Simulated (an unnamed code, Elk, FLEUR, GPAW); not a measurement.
Equation of state of Cu under PBE

The structure is cubic, space group Fm-3m (No. 225). The conventional cell has a = 3.615 Å, b = 3.615 Å, c = 3.615 Å, α = 90.00°, β = 90.00°, γ = 90.00°. Cu (site symmetry m-3m) has 12 Cu at 2.56 Å as nearest neighbours.

The cell was scaled at fixed shape and fractions and run with the unnamed code, unnamed-code PAW (earlier soft set), cutoff 420 eV; PBE, k mesh 13 × 13 × 13 on the cell of 1 atom, fermi-dirac occupations of 0.05 eV, no spin polarisation, no spin-orbit coupling. Energies are those that the program minimises, any entropy of the smearing included. For a metal such a mesh isn't converged to the digits shown.

```csv
V (Å³/atom),energy over the lowest row (meV/atom)
11.1018,29.55
11.3380,14.37
11.5742,?
11.8104,0.17
12.0466,0.00
12.2828,3.74
12.5190,10.96
```

Task: Fit the third-order Birch-Murnaghan form, give V0, B0 and B′, and predict the energy left open.

Result: With y = (V0/V)^(2/3), E = E0 + (9 V0 B0/16) [(y - 1)³ B′ + (y - 1)² (6 - 4y)]. Least squares through the rows shown give V0 = 11.9378 Å³/atom, E0 = -0.44 meV, B0 = 141.9 GPa (1 eV/Å³ = 160.218 GPa) and B′ = 5.00, with a largest miss of 0.01 meV. At V = 11.5742 the form with these constants gives 4.78 meV; the run gave 4.77 meV an atom. Other set-ups at this level, from all their volumes (Å³/atom, GPa): Elk, all-electron APW+lo, large basis: V0 11.939, B0 142; FLEUR, all-electron, FLAPW: V0 11.945, B0 141.8; GPAW, PAW data sets generated for this functional: V0 12.079, B0 137.9; the unnamed code, all-electron LAPW, scalar-relativistic: V0 11.944, B0 141.8. Measured volume: 11.81 Å³/atom at 298 K (pmc:10490242, doi:10.3390/nano13172448), so the fit lies +1.1 % from it. Measured modulus: 139 GPa (pmc:10161880, doi:10.1107/S160057752300108X), so the fit lies +2.1 % from it. The runs are for a static lattice.

The open point is recovered almost exactly, but it lies inside the fitted range, so it confirms a smooth curve more than it tests B′. The positive B′ means that copper stiffens on compression, as overlap of the filled 3d shells and the rising kinetic energy of the sp electrons increasingly oppose the cohesion from sp bonding and sp-d hybridisation.

The all-electron results lie close to the fitted volume, so the excess over experiment belongs mainly to PBE, whose gradient correction tends to weaken metallic bonding slightly. GPAW gives a larger, softer crystal, probably because of its data set. Removing thermal and zero-point expansion from the measured volume would widen the gap to the fit. The modulus, by contrast, normally rises on cooling, so its small excess over experiment needn't mean that PBE overbinds, which the too-large volume also argues against. Since only the fcc lattice was strained, and uniformly, the curve says nothing about its resistance to shear or its energy relative to other packings.

Wall times, where recorded: PBE equation of state in the unnamed code (2 runs), 7.4 to 33 s each on one thread. They ran on various Arm Neoverse and Intel Xeon processors. Each time covers all that its run computed. The hosts were shared, so the times are rough. The unnamed code was a development build.
